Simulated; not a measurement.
HF on a (001) slab of ZrS₂ (P-3m1 (No. 164)), 3 planes, outer planes S (top) and S (bottom), 1 a cell of 45.8 Å², relaxed and still whole (its atoms last):

```xyz
14
Lattice="7.2700 0.0000 0.0000 -3.6350 6.2960 0.0000 0.0000 0.0000 21.1657" Properties=species:S:1:pos:R:3 pbc="T T T"
S     1.8175    1.0493    8.0000
S     0.0000    4.1974    8.0000
S     5.4525    1.0493    8.0000
S     3.6350    4.1974    8.0000
Zr   -0.0063    0.0038    9.4608
Zr   -1.8176    3.1411    9.4578
Zr    3.6403    0.0034    9.4564
Zr    1.8151    3.1493    9.4791
S    -0.0052    2.0989   10.9225
S    -1.8235    5.2505   10.9349
S     3.6386    2.0963   10.9259
S     1.8147    5.2511   10.9233
F    -0.2240    4.3311   13.5636
H    -0.8335    4.6872   12.9422
```

Theory: DFT PBE+D3(BJ), scalar-relativistic, plane waves, PAW. Plane waves to 420 eV, a k mesh through Γ of 3×3×1 on the computed 14-atom cell and Gaussian smearing (0.05 eV); no spin polarisation. The cell repeats along c with a dipole correction in the vacuum.

It binds with 0.15 eV a molecule against the clean slab and the free molecule (no zero-point or thermal terms); its shortest contact is H–S 2.31 Å. Take first-order desorption with no barrier to adsorption, no reaction on the face and an assumed prefactor of 10^13 s⁻¹.

**Question.** How long does a molecule stay at 300 K?

**Answer.** τ = ν⁻¹·exp(E/k_BT) with k_BT = 0.0259 eV: E/k_BT = 5.8, so τ ≈ 3×10^-11 s. At about one hit a site a second (10⁻⁶ mbar) the coverage is near τ × 1 s⁻¹, so a layer needs more than atmospheric pressure.

**Question.** Where does its peak lie in a desorption experiment heated at 5 K/s?

**Answer.** The peak obeys E/(k_B·T_p²) = (ν/β)·exp(−E/k_BT_p). Solving gives T_p ≈ 60 K (E/k_BT_p = 29.0). An error of 0.1 eV in E moves it by about 40 K, and larger molecules have larger prefactors, which lowers it.

**Question.** Is this physisorption or chemisorption?

**Answer.** The tightest contact, H–S 2.31 Å, is 1.70 times the sum of covalent radii, and deformation and lateral interaction add up to +0.01 eV; about 0.01 e cross the plane between them. This is physisorption.

Wall-clock times, where recorded: PBE+D3(BJ) single point (3 runs, 2 to 14 atoms), 3.3 to 21 s each on 2 threads; PBE+D3(BJ) cell relaxation (3 atoms), 31 s on one thread; PBE+D3(BJ) relaxation (5 runs, 2 to 14 atoms), 21 s to 7.2 min each on 1 to 2 threads. They ran on various Arm Neoverse and Intel Xeon processors (where recorded). Launch command of the longest: `dft run input.yaml --threads 2 --pin off --max-ram 6144MiB --backend cpu --events-out ev --progress --plain --runs-dir out`. Each time covers all that its run computed. Some hosts were shared, so the times are rough. The program was a development build.
